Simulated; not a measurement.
# Could ZnSe2 exist in this structure?

Plane-wave DFT with scalar-relativistic PAW potentials. The crystal relaxes under PBE to Pa-3 with a = 6.364 Å, 21.48 Å³/atom. No spin polarisation. Whether it is the stable form of this composition wasn't checked.

Space group Pa-3 (No. 205). a = 6.364 Å, b = 6.364 Å, c = 6.364 Å, α = 90.00°, β = 90.00°, γ = 90.00°
```csv
atom,site,symmetry,x,y,z
Zn,4a,.-3.,0.5000,0.5000,0.0000
Se,8c,.3.,0.1086,0.8914,0.3914
```

Q: Test it against the elements, against displacements at the zone centre and against strain.

A:
- Energy over the elements: -0.329 eV/atom (PBE, standard states in the same functional, gases uncorrected)
- Optical modes at Γ: all 33 real, 55 to 262 cm⁻¹ (PBEsol, without the LO-TO term)
- Least eigenvalue of the elastic tensor: 39 GPa (PBEsol)

It passes all three tests. So it is a local minimum against everything tried and bound against the elements. Modes at other wave vectors, other structures and decomposition into other compounds weren't tested here. The modes and the tensor belong to cells relaxed at their own level (20.24 Å³/atom for the tensor), not to the cell shown; modes and shear constants soften as a cell grows, so the larger cell shown may fail a test that the smaller one passes.

Run times: 7 timed runs behind this took 0.83 s to 6 min of wall time each (median 10 s), on 1 to 4 threads of various Arm Neoverse and Intel Xeon processors (where recorded). Some hosts were shared with other jobs. The program was a development build.
